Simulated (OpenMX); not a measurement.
Crystal: YZn.

```xyz
2
Lattice="3.5600 0.0000 0.0000 0.0000 3.5600 0.0000 0.0000 0.0000 3.5600" Properties=species:S:1:pos:R:3 pbc="T T T"
Y     0.0000    0.0000    0.0000
Zn    1.7800    1.7800    1.7800
```

| Item | Value |
| --- | --- |
| Program | OpenMX 3.8.5 |
| Task | single point |
| Functional | PBE |
| Potentials or basis | OpenMX 2013 PBE set, Y8.0-s3p2d2, Zn6.0H-s3p2d2, grid cutoff 500 Ry |
| k mesh | 9 × 9 × 9 |
| Occupations | fermi-dirac, width 0.05 eV |
| Spin | no spin polarisation |

On this cell: pressure 1.0 GPa; largest force zero by symmetry; band gap on the k mesh none (metal or under the smearing width).

The same run follows on a disturbed copy (atoms moved at random, drawn with an rms of 0.05 Å):

```
Y Zn
1.0
     3.56000    0.00000    0.00000
     0.00000    3.56000    0.00000
     0.00000    0.00000    3.56000
Y Zn
1 1
Cartesian
  0.0047 -0.0343 -0.0232
  1.7289 1.7631 1.7665
```

Task: What does the disturbed cell give?

Result: The energy (extrapolated to zero smearing) moves by +1.5 meV/atom; pressure 1.0 GPa; largest force 0.102 eV/Å; band gap on the k mesh none (metal or under the smearing width).

Forces in eV/Å, atoms in the order of the input:
```
Y   -0.096  0.030  0.017
Zn   0.091 -0.009 -0.004
```

The forces don't sum to zero, so they hold noise of the program's grid.

Caveats: the basis of atomic orbitals isn't converged, which shifts pressures, moduli and gaps.

Run times: of two timed runs behind this (PBE single point; inputs of 2 atoms), the shorter took 89 s of wall time and the longer 96 s, on one thread of Arm Neoverse V2. Launch command: `openmx YZn.dat -nt 1 > YZn.std`. The hosts were shared, so the times are rough.
